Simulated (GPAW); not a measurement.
# ZrSiS (P4/nmm) in GPAW: a series of runs

Aim: see how the results for ZrSiS move with the level of theory and the settings. Levels: r2SCAN, PBEsol. Tasks: band structure.

Everything below comes from runs of GPAW 26.7.0. Logs are shortened: lines on timing, memory, paths and dates and some standing lists are left out, and cuts for length are marked. The log counts tension as positive stress, the text compression.

## (1) Starting point

It takes space group P4/nmm (No. 129, tetragonal). The conventional cell has a = 3.544 Å, b = 3.544 Å, c = 8.055 Å, α = 90.00°, β = 90.00°, γ = 90.00°. Zr (site symmetry 4mm) has 5 S at 2.65 to 2.82 Å and 4 Si at 2.82 Å as nearest neighbours. S (site symmetry 4mm) is surrounded by 5 Zr at 2.65 to 2.82 Å. Si (site symmetry -4m2) is surrounded by 4 Si at 2.51 Å and 4 Zr at 2.82 Å.

## (2) Band structure, r2SCAN, spin-orbit coupling, no magnetisation

Input file run.py:

```python
import numpy as np
from ase.dft.bandgap import bandgap
from ase.io import write
from ase.spacegroup import crystal
from ase.units import GPa
from gpaw import GPAW, PW
from gpaw.spinorbit import soc_eigenstates

# Zr 2c
# S 2c
# Si 2a
atoms = crystal(['Zr', 'S', 'Si'],
                basis=[[0.5, 0.0, 0.7275],
                       [0.5, 0.0, 0.378],
                       [0.5, 0.5, 0.0]],
                spacegroup=129, setting=1,  # P4/nmm
                cellpar=[3.544, 3.544, 8.055, 90.0, 90.0, 90.0],
                primitive_cell=True)

calc = GPAW(mode=PW(600),
            xc='MGGA_X_R2SCAN+MGGA_C_R2SCAN',
            kpts={'size': (5, 5, 2), 'gamma': True},
            occupations={'name': 'fermi-dirac', 'width': 0.05},
            nbands=41,
            convergence={'density': 1e-05, 'energy': 1e-05},
            maxiter=150,
            txt='gpaw.txt')
atoms.calc = calc
energy = atoms.get_potential_energy()
forces = atoms.get_forces()
stress = atoms.get_stress()
calc.write('gs.gpw')
write('result.traj', atoms)
print(f'Energy: {energy:.6f} eV')
print('Forces (eV/A):')
print(forces.round(4))
print('Stress (GPa):', (stress / GPa).round(3))
print('Fermi level:', round(calc.get_fermi_level(), 4), 'eV')
print(f'Gap: {bandgap(calc)[0]:.4f} eV, direct: {bandgap(calc, direct=True)[0]:.4f} eV')

path = atoms.cell.bandpath('GXMGZRAZ,XR,MA', npoints=60, eps=1e-4)
bs_calc = calc.fixed_density(kpts=path, symmetry='off', nbands=63,
                             convergence={'bands': 'CBM+6.0', 'eigenstates': 1e-6}, txt='bands.txt')
bs = bs_calc.band_structure()
bs.write('bs.json')
print(f'Gap on the path: {bandgap(bs_calc)[0]:.4f} eV')

soc = soc_eigenstates(bs_calc, theta=90, phi=45, ignore_xc_potential=True)
np.savetxt('soc_bands.dat', soc.eigenvalues(), fmt='%.4f')
mesh = soc_eigenstates('gs.gpw', theta=90, phi=45, ignore_xc_potential=True)
np.savetxt('soc_mesh.dat', mesh.eigenvalues(), fmt='%.4f')
print('Fermi level with spin-orbit coupling:', round(mesh.fermi_level, 4), 'eV')
```

Potentials or basis: GPAW PAW data sets (gpaw-data 1.2.1), pw.

On the command line:

```bash
$ OMP_NUM_THREADS=1 python run.py
```

gpaw.txt:

```text
__  _  _
 | _ |_)|_||  |
 |__||  | ||/\| - 26.7.0

Input parameters:
  mode=PW(ecut=600.0),
  convergence={'density': 1e-05, 'energy': 1e-05},
  kpts=MonkhorstPack(size=(5, 5, 2), gamma=True),
  maxiter=150,
  nbands=41,
  occupations=Occupations(name='fermi-dirac', width=0.05),
  xc=XC(name='MGGA_X_R2SCAN+MGGA_C_R2SCAN')

Diagonalizing LCAO Hamiltonian
Converting LCAO to pw mode
   .--------.
  /|        |
 * |        |
 | |        |
 | |        |
 |S|  Zr    |
 | |        |
 | |        |
 |Zr  S     |
 | |        |
 | .--------.
 |/    Si  /
 Si-------*

Atoms  # Å, Bohr magnetons
|   | symbol |        x |        y |        z |    initial magnetic moments |
|---|--------|----------|----------|----------|-----------------------------|
| 0 |     Zr | 1.772000 | 0.000000 | 5.860012 | ( 0.0000,  0.0000,  0.0000) |
| 1 |     Zr | 0.000000 | 1.772000 | 2.194987 | ( 0.0000,  0.0000,  0.0000) |
| 2 |      S | 1.772000 | 0.000000 | 3.044790 | ( 0.0000,  0.0000,  0.0000) |
| 3 |      S | 0.000000 | 1.772000 | 5.010210 | ( 0.0000,  0.0000,  0.0000) |
| 4 |     Si | 1.772000 | 1.772000 | 0.000000 | ( 0.0000,  0.0000,  0.0000) |
| 5 |     Si | 0.000000 | 0.000000 | 0.000000 | ( 0.0000,  0.0000,  0.0000) |

Unit cell  # Å
| periodic |        x |        y |        z |  lengths |    angles |
|----------|----------|----------|----------|----------|-----------|
|      yes | 3.544000 | 0.000000 | 0.000000 | 3.544000 | 90.000000 |
|      yes | 0.000000 | 3.544000 | 0.000000 | 3.544000 | 90.000000 |
|      yes | 0.000000 | 0.000000 | 8.055000 | 8.055000 | 90.000000 |

Number of symmetries: 8
Symmetry operations  # r_c * U_cc + t_c -> r_c
|   | kind |            matrix            |
|---|------|------------------------------|
| 0 |  E   |  1, 0, 0,  0, 1, 0,  0, 0, 1 |
| 1 |  σ   |  1, 0, 0,  0,-1, 0,  0, 0, 1 |
| 2 |  C2  |  0, 1, 0,  1, 0, 0,  0, 0,-1 |
| 3 |  S4  |  0, 1, 0, -1, 0, 0,  0, 0,-1 |
| 4 |  S4  |  0,-1, 0,  1, 0, 0,  0, 0,-1 |
| 5 |  C2  |  0,-1, 0, -1, 0, 0,  0, 0,-1 |
| 6 |  σ   | -1, 0, 0,  0, 1, 0,  0, 0, 1 |
| 7 |  C2  | -1, 0, 0,  0,-1, 0,  0, 0, 1 |

BZ-sampling:
  Number of BZ points: 50
  Number of IBZ points: 12

  Monkhorst-Pack size: [5, 5, 2]
  Monkhorst-Pack shift: [0.0, 0.0, 0.25]

K-points  # in reciprocal-cell coordinates
|     |                                coordinates |     weight |
|-----|--------------------------------------------|------------|
|   0 | (  0.00000000,   0.00000000,   0.00000000) | 0.02000000 |
|   1 | (  0.00000000,   0.00000000,   0.50000000) | 0.02000000 |
|   2 | (  0.20000000,   0.00000000,   0.00000000) | 0.08000000 |
|   3 | (  0.20000000,   0.00000000,   0.50000000) | 0.08000000 |
|   4 | (  0.20000000,   0.20000000,   0.00000000) | 0.08000000 |
|   5 | (  0.20000000,   0.20000000,   0.50000000) | 0.08000000 |
|   6 | (  0.40000000,   0.00000000,   0.00000000) | 0.08000000 |
|   7 | (  0.40000000,   0.00000000,   0.50000000) | 0.08000000 |
|   8 | (  0.40000000,   0.20000000,   0.00000000) | 0.16000000 |
|   9 | (  0.40000000,   0.20000000,   0.50000000) | 0.16000000 |
| ... |                                            |            |
|  11 | (  0.40000000,   0.40000000,   0.50000000) | 0.08000000 |

Plane wave coefficients: 3398
Cutoff: 600.0 eV

Spin-components: 1 (collinear spins)
Bands:           41
Projectors:      32
Spin-degeneracy: 2
Datatype:        complex128

Parallelization:
  kpt:    1
  domain: 1
  band:   1

Density:
  Valence electrons: 44.0
  Components: 1
  Grid points: [21 21 48]
  Charge: 0.0  # |e|

Potential:
  Grid points: [21 21 48]

species:
  Zr:
    name:    Zirconium
    Z:       40.0
    valence: 12
    core:    28
    charge:  0.0  # [|e|]
    compensation charges:
      type: gauss
      rc: 0.40  # [Å]
      lmax: 2
    cutoffs:
      filter: 2.39  # [Å]
      core: 1.59  # [Å]
    projectors
    | kind |    occ | energy [eV] | rcut [Å] |
    |------|--------|-------------|----------|
    |   4s |  2.000 |     -54.478 |    1.323 |
    |   5s |  2.000 |      -4.438 |    1.323 |
    |   4p |  6.000 |     -32.467 |    1.334 |
    |   5p |  0.000 |      -1.470 |    1.334 |
    |   4d |  2.000 |      -3.600 |    1.244 |
    |    d |        |      23.611 |    1.244 |

    Using partial waves for Zr as LCAO basis

  S:
    name:    Sulfur
    Z:       16.0
    valence: 6
    core:    10
    charge:  0.0  # [|e|]
    compensation charges:
      type: gauss
      rc: 0.24  # [Å]
      lmax: 2
    cutoffs:
      filter: 1.77  # [Å]
      core: 1.66  # [Å]
    projectors
    | kind |    occ | energy [eV] | rcut [Å] |
    |------|--------|-------------|----------|
    |   3s |  2.000 |     -17.254 |    0.974 |
    |   3p |  4.000 |      -7.008 |    0.979 |
    |    s |        |       9.957 |    0.974 |
    |    p |        |      20.203 |    0.979 |
    |    d |        |       0.000 |    0.900 |

    Using partial waves for S as LCAO basis

  Si:
    name:    Silicon
    Z:       14.0
    valence: 4
    core:    10
    charge:  0.0  # [|e|]
    compensation charges:
      type: gauss
      rc: 0.33  # [Å]
      lmax: 2
    cutoffs:
      filter: 1.86  # [Å]
      core: 2.06  # [Å]
    projectors
    | kind |    occ | energy [eV] | rcut [Å] |
    |------|--------|-------------|----------|
    |   3s |  2.000 |     -10.812 |    1.058 |
    |   3p |  2.000 |      -4.081 |    1.058 |
    |    s |        |      16.399 |    1.058 |
    |    p |        |      23.130 |    1.058 |
    |    d |        |       0.000 |    1.058 |

    Using partial waves for Si as LCAO basis

Reference energy: -233275.070766  # eV

eigensolver:
  PPCG
  Converge bands: occupied
  niter=2

density mixing:
  MSR1-Mixer
  Pratt-step length: 0.05
  Maximum mixing coefficient: 0.75
  Old densities: 10
  SVD Regularization: 0.005
  Good broyden scale: 1.0
  Trust region scale: 1.0
  Backstep threshold: 4.0
  History deletion threshold: 6.0
  Fourier metric: weight=20.0, sigma=0.015

occupation numbers:
  Fermi-Dirac:
    width: 0.0500  # eV

poisson solver:
  ecut: 4800.0  # eV

xc functional:
  name: MGGA_X_R2SCAN+MGGA_C_R2SCAN with 2 nearest neighbor stencil

convergence criteria:
- Maximum integral of absolute [dens]ity change: 1e-05 electrons / valence electron
- Maximum [total energy] change in last 3 cyles: 1e-05 eV / valence electron
- Maximum integral of absolute [eigenst]ate change: 4e-08 eV^2 / valence electron
maximum number of iterations: 150

SCF iterations
|iter     | |      energy | eigst |  dens |
|---------|-|-------------|-------|-------|
|iter:   1| |  -89.477795 | +0.25 |       |
|iter:   2| |  -78.720759 | -0.95 | -1.15 |
|iter:   3| |  -94.495621 | +0.22 | -1.14 |
|iter:   4| |  -78.359580 | -0.25 | -0.54 |
|iter:   5| |  -78.410861 | -1.30 | -1.30 |
|iter:   6| |  -78.438727 | -2.19 | -1.71 |
|iter:   7| |  -78.417812 | -2.84 | -1.98 |
|iter:   8| |  -78.418212 | -3.86 | -2.73 |
|iter:   9| |  -78.418303 | -4.54 | -3.10 |
|iter:  10| |  -78.418308c| -6.05 | -3.78 |
|iter:  11| |  -78.418306c| -7.12 | -4.13 |
|iter:  12| |  -78.418305c| -7.58c| -4.77 |
|iter:  13| |  -78.418305c| -7.91c| -5.30c|

Converged in 13 steps
Energy contributions relative to reference atoms: (reference = -233275.070766)

Energy contributions:
  Kinetic:          17.847611
  Coulomb:         -17.161691
  Zero:              0.515170
  External:          0.000000
  Xc:              -79.609585
  Entropy:          -0.019621
  Spinorbit:         0.000000
  ----------------------------
  Free energy:     -78.428116
  Extrapolated:    -78.418305

dipole moment: (-31.954690, -31.954690, -34.912345)  # |e|*Ang

Fermi level: 10.261
Eigenvalues  # (at kpt = [0.000, 0.000, 0.000])
| band index |      eig [eV] | occ [0-2] |
|------------|---------------|-----------|
|          0 |       -41.133 |     2.000 |
|        ... |               |           |
|         14 |         5.857 |     2.000 |
|         15 |         6.853 |     2.000 |
|         16 |         7.382 |     2.000 |
|         17 |         7.382 |     2.000 |
|         18 |         7.682 |     2.000 |
|         19 |         7.682 |     2.000 |
|         20 |         7.824 |     2.000 |
|         21 |         8.727 |     2.000 |
|         22 |        10.555 |     0.006 |
|         23 |        11.092 |     0.000 |
|         24 |        11.434 |     0.000 |
|         25 |        11.434 |     0.000 |
|         26 |        11.471 |     0.000 |
|         27 |        11.727 |     0.000 |
|         28 |        13.633 |     0.000 |
|         29 |        14.262 |     0.000 |
|        ... |               |           |
|         40 |        20.221 |     0.000 |

No gap
No difference between direct/indirect transitions

Forces  # eV/Ang
|        x |       y |        z |
|----------|---------|----------|
|  0.00000 | 0.00000 |  0.36093 |  # Zr   0
| -0.00000 | 0.00000 | -0.36093 |  # Zr   1
|  0.00000 | 0.00000 |  0.14155 |  # S    2
|  0.00000 | 0.00000 | -0.14155 |  # S    3
|  0.00000 | 0.00000 |  0.00000 |  # Si   4
|  0.00000 | 0.00000 |  0.00000 |  # Si   5

Stress tensor  # eV/Ang^3
|         x |         y |         z |
|-----------|-----------|-----------|
| -0.011909 |  0.000000 | -0.000000 |
|  0.000000 | -0.011909 |  0.000000 |
| -0.000000 |  0.000000 | -0.008772 |

# Writing to gs.gpw (mode='')
```

Run time: 9.3 min. Hardware: 1 thread of Arm Neoverse V1, shared host; peak memory 0.7 GiB.

What came out:

```
Free energy             : -78.4281 eV
Pressure                : 1.7 GPa
Largest force           : 0.361 eV/Å
Band gap along the path : none (metal or under the smearing width)
```

Forces on the atoms (eV/Å):
```
Zr   0.000  0.000  0.361
Zr   0.000  0.000 -0.361
S    0.000  0.000  0.142
S    0.000  0.000 -0.142
Si   0.000  0.000  0.000
Si   0.000  0.000  0.000
```

Stress tensor (GPa, compression positive):
```
1.91 0.00 0.00
0.00 1.91 0.00
0.00 0.00 1.41
```

Levels at the corners of the path, in eV from the Fermi level:
```csv
point,band 40,band 41,band 42,band 43,band 44,band 45,band 46,band 47,band 48,band 49
Γ,-2.53,-2.44,-2.44,-1.53,-1.53,0.29,0.29,0.83,0.83,1.14
X,-2.19,-0.80,-0.80,-0.80,-0.80,0.67,0.67,0.67,0.67,2.29
M,-4.26,-2.55,-2.55,-2.55,-2.55,2.88,2.88,2.88,2.88,2.97
Γ,-2.53,-2.44,-2.44,-1.53,-1.53,0.29,0.29,0.83,0.83,1.14
Z,-2.71,-2.57,-2.57,-2.47,-2.47,1.24,1.24,1.32,1.32,1.34
R,-2.32,-0.58,-0.58,-0.58,-0.58,0.73,0.73,0.73,0.73,1.80
A,-4.09,-2.56,-2.56,-2.56,-2.56,1.30,1.30,1.30,1.30,2.97
Z,-2.71,-2.57,-2.57,-2.47,-2.47,1.24,1.24,1.32,1.32,1.34
X,-2.19,-0.80,-0.80,-0.80,-0.80,0.67,0.67,0.67,0.67,2.29
R,-2.32,-0.58,-0.58,-0.58,-0.58,0.73,0.73,0.73,0.73,1.80
M,-4.26,-2.55,-2.55,-2.55,-2.55,2.88,2.88,2.88,2.88,2.97
A,-4.09,-2.56,-2.56,-2.56,-2.56,1.30,1.30,1.30,1.30,2.97
```

Caveat: the k mesh is coarse (spacing up to 0.39 Å⁻¹), so the values aren't converged; spin-orbit coupling was added after a scalar SCF, so levels and gaps hold it while energy, forces, pressure and moments don't; this program's spin-orbit splittings come out too wide for heavy elements; the PAW data sets were made with another functional, which shifts forces and pressure a little.

(Continued in part 2 of 2.)
